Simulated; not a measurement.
## ScB2: what symmetry allows forces and stress to be

```yaml
crystal:
  lattice:
    - [3.21168, 0.00000, 0.00000]
    - [-1.60584, 2.81176, 0.00000]
    - [0.00000, 0.00000, 3.50293]
  atoms:
    - { symbol: Sc, position: [0.00000, 0.00000, 0.00000] }
    - { symbol: B, position: [0.32660, 0.65320, 0.50000] }
    - { symbol: B, position: [0.67340, 0.34680, 0.50000] }
```

These are results of DFT PBEsol, scalar-relativistic, plane waves, PAW, not measurements.

Settings: cutoff 420 eV, Γ-centred mesh 14×14×10 on the computed 3-atom cell, Gaussian smearing of 0.10 eV; no spin polarisation.

This distorted cell has space group Cmmm, with 8 operations.

Question: Without a calculation: in which directions can each atom feel a force?

Answer: A force must be left unchanged by every operation that keeps its atom in place, so it lies in the space that those operations leave fixed. Atoms that the group maps onto each other feel forces of one size.
| atom | site symmetry | operations at the site | equivalent to atom | allowed force (Cartesian) |
| --- | --- | --- | --- | --- |
| Sc1 | mmm | 8 | 1 | none |
| B2 | m2m | 4 | 2 | along (0.00, 1.00, 0.00) |
| B3 | m2m | 4 | 2 | along (0.00, 1.00, 0.00) |

That leaves 1 independent force component of 9. A relaxation in this cell that keeps the symmetry moves the atoms in these directions alone.

Question: And the stress tensor?

Answer: It must be invariant under the point group, which leaves 3 independent components: yz, xz, xy vanish.

Question: Do the computed values obey this?

Answer: Yes. Forces (eV/Å):
```
Sc1  0.000  0.000  0.000
B2   0.000  0.616  0.000
B3   0.000 -0.616  0.000
```

Stress (GPa, compression positive, xx yy zz yz xz xy): -15.31 -16.78 -5.60 0.00 0.00 0.00. The program imposes the same operations on density, forces and stress, so this confirms the analysis and is no independent test of the calculation.

Timing: the PBEsol single point behind this (3 atoms in its input) took 7.2 s of wall time on one thread (processor not recorded). The program was a development build.
